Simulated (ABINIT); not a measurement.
Runs of ABINIT 10.8.3 (patched build) on SiC (Moissanite 3C). The structure is cubic, space group F-43m (No. 216). Conventional cell: a = 4.358 Å, b = 4.358 Å, c = 4.358 Å, α = 90.00°, β = 90.00°, γ = 90.00°. Around Si (site symmetry -43m) lie 4 C at 1.89 Å. C (site symmetry -43m) is surrounded by 4 Si at 1.89 Å. 

| level | gap on the mesh (eV) | pressure (GPa) |
| --- | --- | --- |
| r2SCAN | 1.69 | 1.2 |
| RPBE | (a) | 5.8 |
| SCAN | 1.67 | 1.2 |
| PBEsol | 1.24 | -0.6 |
| BLYP | 1.70 | (b) |
| AM05 | 1.24 | -1.1 |
| revPBE | 1.37 | 5.1 |
| WC | 1.28 | -0.6 |
| PW91 | 1.40 | 2.5 |
| LDA | 1.31 | -4.2 |

Alike in all rows: task single point; potentials or basis JTH PAW PBE v2.0; no spin polarisation; cell as given; k mesh 10 × 10 × 10; cutoff (eV) 626; smearing fermi-dirac 0.05 eV.

Question: Fill in the values left out.

Answer: (a) 1.38; (b) 8.1.

Caveats: the PAW data sets were made with another functional, which shifts forces and pressure a little.

A k mesh can miss the band edges.

Runs at the PBE level aren't shown here.

Timing: 10 timed runs behind this (inputs of 2 atoms) took 8 to 36 s of wall time each (median 11 s), on one thread of Arm Neoverse V2. For example: LDA single point, 8 s; r2SCAN single point, 36 s. The times give a sense of scale, and aren't a controlled comparison. The hosts were shared, so the times are rough.
